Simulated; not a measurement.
# YF3 with indium replacing Y: Gradients around a point defect

Defect: indium replacing Y, neutral cell, 48 atoms; a supercell of YF3 (space group P-3c1) built from a Materials Project structure (computed, not necessarily an observed phase), with the ions relaxed around the defect (PBE).

```
CELL_PARAMETERS angstrom
6.75934 0.00000 0.00000
-6.75934 11.70752 0.00000
0.00000 0.00000 6.94432
ATOMIC_POSITIONS crystal
In 0.65839 0.00000 0.75000
Y 0.65592 0.50000 0.75000
Y 0.34269 0.17104 0.75139
Y 0.34797 0.67457 0.74847
Y 0.99883 0.32543 0.75153
Y 0.00060 0.82896 0.74861
Y 0.65477 0.32680 0.25140
Y 0.65498 0.82747 0.24917
Y 0.00005 0.17253 0.25083
Y 0.00118 0.67320 0.24860
Y 0.34358 0.00000 0.25000
Y 0.34603 0.50000 0.25000
F 0.30542 0.46552 0.92238
F 0.29442 0.96860 0.92310
F 0.62775 0.34577 0.92075
F 0.62699 0.84730 0.91574
F 0.07426 0.18972 0.92604
F 0.07156 0.68933 0.92014
F 0.30506 0.18800 0.42210
F 0.30715 0.68917 0.42111
F 0.06668 0.34577 0.42187
F 0.06799 0.84499 0.41863
F 0.62982 0.46659 0.42233
F 0.62960 0.96860 0.42904
F 0.69240 0.03140 0.07096
F 0.69664 0.53341 0.07767
F 0.37800 0.15501 0.08137
F 0.37513 0.65423 0.07813
F 0.92881 0.31083 0.07889
F 0.92906 0.81200 0.07790
F 0.69290 0.31067 0.57986
F 0.69482 0.81028 0.57396
F 0.93238 0.15270 0.58426
F 0.93621 0.65423 0.57925
F 0.35723 0.03140 0.57690
F 0.37438 0.53448 0.57762
F 0.66251 0.15970 0.81416
F 0.66735 0.66647 0.81777
F 0.66631 0.16466 0.31910
F 0.66646 0.66576 0.31612
F 0.33495 0.33424 0.18388
F 0.33699 0.83534 0.18090
F 0.33441 0.33353 0.68223
F 0.34310 0.84030 0.68584
F 0.98610 0.00000 0.75000
F 0.00070 0.50000 0.75000
F 0.99905 0.00000 0.25000
F 0.00240 0.50000 0.25000
```

Atom numbers follow the list; atoms alike are taken as one site, whose name carries the number of the first.

The defect sits at fractional position (0.6584, 0.0000, 0.7500).

Level of theory: DFT, PBE, plane waves and PAW, scalar-relativistic, 420 eV cutoff, Γ-centred 3×3×3 k-points, Fermi–Dirac smearing 0.01 eV.

V_zz is the principal component of the electric field gradient with the largest magnitude, η = (V_xx − V_yy)/V_zz and C_Q = eQV_zz/h.

Moments used: Q(115In) = 772.0 mb. A dash for C_Q marks nuclei without such a moment.

The last gradient column comes from a run on the pure host: its own cell of 24 atoms at the same lattice, PBE, 4×4×4 k-points, ions relaxed with PBE. Small differences can come from the two k-meshes. Its pressure is 5 GPa.

(1) List the sites by distance from the defect with their parameters.

Results:

(1) The run is not spin-polarised.

```tsv
site	atoms alike	distance (Å)	to the next image (Å)	V_zz (10²¹ V/m²)	η	C_Q (MHz)	V_zz (η) in the pure host
In	1	0.00	6.76	3.13	0.91	58.3	Y -3.36 (0.93)
F37	2	2.19	6.02	-7.56	0.85	–	-5.50 (0.00)
F45	1	2.22	4.54	6.67	0.94	–	-4.13 (0.00)
F24	2	2.26	4.73	6.74	0.65	–	-3.69 (0.44)
F16	2	2.28	6.12	-5.21	0.98	–	-3.69 (0.44)
F14	2	2.58	4.68	-3.32	0.59	–	-3.69 (0.44)
F17	2	2.96	5.81	-4.38	0.39	–	-3.69 (0.44)
F39	2	3.71	4.52	-5.51	0.03	–	-5.50 (0.00)
Y4	2	3.81	7.67	-3.50	0.67	–	-3.36 (0.93)
F48	1	6.89	6.89	-4.16	0.01	–	-4.13 (0.00)
Y12	1	6.92	6.92	3.27	0.76	–	-3.36 (0.93)
```

The nearest sites are listed, then the nearest (where missing) and the farthest of each element: 11 of 28 sites, with |V_zz| up to 5.64 on the others.

Against the pure host, among the host's own atoms, the gradient tensor moves most on F45 at 2.22 Å, by 4.60 along its most changed direction (V_zz from -4.13 to 6.67, now along another axis); on Y12, the farthest listed (6.92 Å), it moves by 0.62. On F45, F24 and Y12 the largest value lies along another axis than in the host, so the two V_zz can't be compared directly.

The impurity has 9 F at 2.19–2.58 Å; also 2 F at 2.96 Å.

The defect repeats with the cell of 48 atoms, so it feels its images. F48 and Y12 lie about as near to a second image as to the first, so V_zz and η there (zeros too) aren't those beside a lone defect. The relaxation keeps the site symmetry 2 of the start, so the impurity can move only along its axis; a start off the site could end lower. Without spin–orbit coupling (the program notes it for In and Y) the gradients can shift by some per cent, and by up to a factor of two, as the program warns. Where η is near 1 the sign of V_zz means little.

The relaxation (6 steps) took 3 min of wall time (11 min of CPU time) and 3.6 GiB at its peak, on 4 threads of Intel Xeon 6975P-C (Granite Rapids) (x86_64; 44 cores open to the job, memory cap 8.0 GiB, no GPU), a shared host with a load of 0.8 a core.
